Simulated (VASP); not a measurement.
# YN: single point with PBE+D4

The system is YN.

```xyz
4
Lattice="4.0399 0.0000 0.0000 -2.0199 3.4986 0.0000 0.0000 0.0000 4.9298" Properties=species:S:1:pos:R:3 pbc="T T T"
Y     0.0000    2.3324    3.6974
Y     2.0199    1.1662    1.2325
N     0.0000    2.3324    1.2325
N     2.0199    1.1662    3.6974
```

The cell comes from a database or a generator and needn't be the stable form of this composition.

```json
{
 "Program": "VASP 6.6.1",
 "Task": "single point",
 "Functional": "PBE",
 "Dispersion": "D4",
 "Potentials or basis": "VASP PAW PBE potentials, release 64 (Y_sv, N)",
 "Cutoff": "520 eV",
 "k mesh": "6 × 6 × 5",
 "Occupations": "gaussian, width 0.01 eV",
 "Spin": "no spin polarisation",
 "Dipole correction": "no",
 "Further INCAR settings": "ALGO = Normal; EDIFF = 1e-06; NBANDS = 24"
}
```

The pressure is -4.0 GPa and the band gap on the k mesh is 0.74 eV, indirect (least direct gap 1.01 eV). The dispersion energy per atom is -0.252 eV.

Stress tensor (GPa, compression positive):
```
-4.05  0.00  0.00
 0.00 -4.05  0.00
 0.00  0.00 -3.92
```

Levels at points of the mesh, in eV from the valence-band top:
| k point | band 12 | band 13 | band 14 | band 15 | band 16 | band 17 | band 18 | band 19 | band 20 | band 21 |
| --- | --- | --- | --- | --- | --- | --- | --- | --- | --- | --- |
| (0.00, 0.00, 0.00) | -2.16 | -1.97 | -1.97 | -1.30 | 0.00 | 1.85 | 3.02 | 3.02 | 5.03 | 5.98 |
| (0.50, 0.00, 0.00) | -1.63 | -1.25 | -1.21 | -1.04 | -0.62 | 2.00 | 2.62 | 2.88 | 5.26 | 5.42 |

Run time: 26 s on 1 thread of AMD EPYC 9R45 (Zen 5), on a shared host, peak memory 0.18 GiB.

Caveat: an odd mesh through Γ misses points on the zone boundary, where band edges often lie.
